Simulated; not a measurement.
The system is SrCu2As2.

```
Sr As Cu
1.0
    -2.09277    2.09277    5.41093
     2.09277   -2.09277    5.41093
     2.09277    2.09277   -5.41093
Sr As Cu
1 2 2
Direct
  0.00000 0.00000 0.00000
  0.37027 0.37027 0.00000
  0.62973 0.62973 0.00000
  0.75000 0.25000 0.50000
  0.25000 0.75000 0.50000
```

The cell is a database's computed one.

```yaml
Program: an electronic-structure code
Task: relaxation of cell and atoms
Functional: revPBE
Dispersion: D4
Potentials_or_basis: built-in PAW
Cutoff: "420 eV (not typed: the program's choice for these potentials)"
k_mesh: 7 × 7 × 7
Occupations: fermi-dirac, width 0.05 eV
Spin: no spin polarisation
```

At the start: volume 18.96 Å³/atom.

Where does the relaxation end?

It ends after 7 steps and the volume is 18.54 Å³/atom (-2.2 %); space group I4/mmm (No. 139, to 0.05 Å).

The path:
```tsv
step	energy change (eV)	largest force (eV/Å)	volume (Å³)
1	0.0000	0.2009	94.79
2	-0.0214	0.0486	92.20
3	-0.0228	0.0182	92.58
4	-0.0237	0.0069	92.77
5	-0.0237	0.0138	92.64
6	-0.0237	0.0000	92.70
7	-0.0230	0.0001	92.70
```

Final structure:
```yaml
crystal:
  lattice:
    - [-2.05665, 2.05665, 5.47916]
    - [2.05665, -2.05665, 5.47916]
    - [2.05665, 2.05665, -5.47916]
  atoms:
    - { symbol: Sr, position: [0.00000, 0.00000, 0.00000] }
    - { symbol: As, position: [0.37308, 0.37308, 0.00000] }
    - { symbol: As, position: [0.62692, 0.62692, 0.00000] }
    - { symbol: Cu, position: [0.75000, 0.25000, 0.50000] }
    - { symbol: Cu, position: [0.25000, 0.75000, 0.50000] }
```

Caveat: the plane-wave basis is chosen anew once the cell has moved, so the energies of steps on either side of that aren't comparable; pairwise dispersion overbinds metals, which lowers pressure and volume; the PAW data sets come from PBE, with cores solved anew for the run's functional, which leaves a small shift of forces and pressure.

Time and hardware: the revPBE+D4 cell relaxation behind this (5 atoms in its input) needed 58 s of wall time on 2 threads of Arm Neoverse V1, with a peak memory of 0.53 GiB. The command was `dft run input.yaml --threads 2 --pin off --max-ram 5632MiB --backend cpu --events-out ev --progress --plain --runs-dir out`. The host was shared, and the program was a development build.
